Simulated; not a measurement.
# CrB₂

Level of theory: DFT, PBE with spin–orbit coupling, two-component spinors; plane waves to 420 eV with PAW datasets, Γ-centred 14×14×12 mesh, 0.05 eV Gaussian smearing; PAW files: the program's generated set soft_2.

```
Cr B
1.0
     2.96007    0.00000    0.00000
    -1.48004    2.56350    0.00000
     0.00000    0.00000    3.02991
Cr B
1 2
Direct
  0.00000 0.00000 0.00000
  0.33333 0.66667 0.50000
  0.66667 0.33333 0.50000
```

The chain of runs began from a cell as deposited in COD, expanded in volume.

Magnetic state: ferromagnetic, site spin moments Cr 1.06; B 0.07 μB, along [001] (Cartesian), which lowers the symmetry.

The run above is the reference. The same cell was run again with other input settings; several of them aren't fit for production, so the rows show the settings' effect and aren't properties of the material.

| keys changed | outcome | ΔE (meV/atom) | P (GPa) | gap on the mesh (eV) | cell moment (μB) | largest force component (eV/Å) | SCF iterations | rough core-seconds | new warnings |
| --- | --- | --- | --- | --- | --- | --- | --- | --- | --- |
| none (reference) | converged | 0.0 | 0.0 | metal | 1.15 | 0.000 | – | – | – |
| scf.initial_density.chi_scale: 0.0 | converged | 0.0 | 0.0 | metal | 1.14 | 0.000 | 16 | 24 | – |
| scf.eigensolver.kind: "davidson" | converged | 0.0 | 0.0 | metal | 1.14 | 0.000 | 16 | 22 | – |
| crystal.symmetry: {"detect": false} | converged | 0.0 | 0.0 | metal | 1.14 | 0.000 | 16 | 230 | – |
| basis.ecutwfc: 420 → "22.0 Ry"; hamiltonian.dispersion: "d3bjatm"; scf.algorithm: "density_mixing" | converged | – | -4.5 | metal | 1.16 | 0.000 | 16 | 13 | cutoff below recommended |
| hamiltonian.hubbard: {"sites": [{"species": "Cr", "l": "d", "u_eff": 5.0}], "double_counting": "fll"}; scf.convergence.dr2_threshold: 0.0001; scf.initial_density.chi_scale: 0.3 | converged | – | 29.2 | metal | 2.72 | 0.000 | 13 | 23 | filled band counts differ across k points; force scf threshold loose |
| scf.mixing.preconditioner: "kerker_dos" | converged | 0.0 | 0.0 | metal | 1.15 | 0.000 | 16 | 18 | – |

ΔE is the energy with the smearing extrapolated to zero. It is left out where the change alters the Hamiltonian or the spin treatment. The varied runs start from atomic densities (corrected by the program's trained start where that serves), with the default search for lower states unless a row changes it, while the reference went on from a saved state, so a magnet may end in another state whatever the setting.

**Question.** What happens with these changes: accuracy: "low"?

**Answer.** outcome converged, ΔE (meV/atom) 0.0, P (GPa) 0.0, gap on the mesh (eV) metal, cell moment (μB) 1.14, largest force component (eV/Å) 0.000, SCF iterations 16, rough core-seconds 24.

**Question.** What happens with these changes: scf.lower_state_search: "light"?

**Answer.** outcome converged, ΔE (meV/atom) 0.0, P (GPa) 0.0, gap on the mesh (eV) metal, cell moment (μB) 1.14, largest force component (eV/Å) 0.000, SCF iterations 16, rough core-seconds 24.

The pair part of a dispersion correction pulls inward (a three-body part mostly pushes out), and in metals and ionic crystals with large ions it often overbinds.

Of the reference: Site moments are of spin, integrated over Gaussian weights of 0.5 Å, which gives about a tenth less on f atoms than spheres do. No antiparallel order was tried.

Hardware used for the timed runs behind this: 4 threads of AMD EPYC 9R45 (Zen 5). The hosts were shared with other jobs. The program was a development build.
